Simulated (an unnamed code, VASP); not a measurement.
**TiC in VASP and in the unnamed code**

File INCAR:

```
ALGO = Normal
EDIFF = 1E-7
EDIFFG = -0.005
ENCUT = 600
GGA = PE
IBRION = 2
ISIF = 3
ISMEAR = 0
LASPH = True
LCHARG = False
LREAL = False
LWAVE = False
NELM = 80
NSW = 100
PREC = Accurate
SIGMA = 0.1
```

KPOINTS

```
k-points
0
Gamma
  16 16 16
```

The input POSCAR:

```
TiC
1.0
    0.0000000000      2.1640000000      2.1640000000
    2.1640000000      0.0000000000      2.1640000000
    2.1640000000      2.1640000000      0.0000000000
Ti C
1 1
Direct
    0.0000000000      0.0000000000      0.0000000000
    0.5000000000      0.5000000000      0.5000000000
```

Input for the unnamed code:

```yaml
crystal:
  lattice:
    - [0.0, 2.164, 2.164]
    - [2.164, 0.0, 2.164]
    - [2.164, 2.164, 0.0]
  atoms:
    - { symbol: Ti, position: [0.0, 0.0, 0.0] }
    - { symbol: C, position: [0.5, 0.5, 0.5] }
basis:
  ecutwfc: 420
kpoints:
  mp_grid: { grid: [16, 16, 16] }
hamiltonian:
  xc: pbe
scf:
  occupations: { method: gaussian, width: 0.1 }
output:
  forces: true
  stress: true
  eigenvalues: true
relax:
  adjacent_minimum: "off"
  f_tol: 0.005
  max_steps: 80
  cell: { stress_tol: 0.05 }
```

Alike in both runs: task relaxation of cell and atoms; functional PBE; k mesh 16 × 16 × 16; occupations gaussian, width 0.1 eV; no spin polarisation.

```csv
,VASP,unnamed code
version,VASP 6.6.1,unnamed code
potentials or method,"VASP PAW PBE potentials, release 64 (Ti_sv, C)","scalar-relativistic, plane waves, PAW"
plane-wave cutoff (eV),600,420
valence electrons in the cell,16,16
```

|  | VASP | unnamed code | unnamed code less VASP |
| --- | --- | --- | --- |
| gap on the k mesh at the Fermi level, each at its own relaxed structure (eV) | none | none | - |
| relaxed volume (Å³/atom) | 10.17 | 10.17 | -0.005 |
| relaxed cell length with the largest relative difference (Å) | 3.064 | 3.064 | -0.0005 |

A gap of «none» marks a metal or a gap that the smearing closes.

PBE usually gives volumes a little too large and moduli too small. Zero-point motion and thermal expansion aren't in these numbers.

Run times:

- unnamed code: 5.8 s of wall time on 2 threads of an Arm Neoverse V1, started by `dft run input.yaml --threads 2 --pin off --max-ram 5120MiB --backend cpu --events-out ev --progress --plain --runs-dir out`.

Each time is that of a single run on a host shared with other jobs, which can slow it. The unnamed code's time covers its whole relaxation, of 4 steps. The unnamed code was a development build. These times show the scale of the cost.
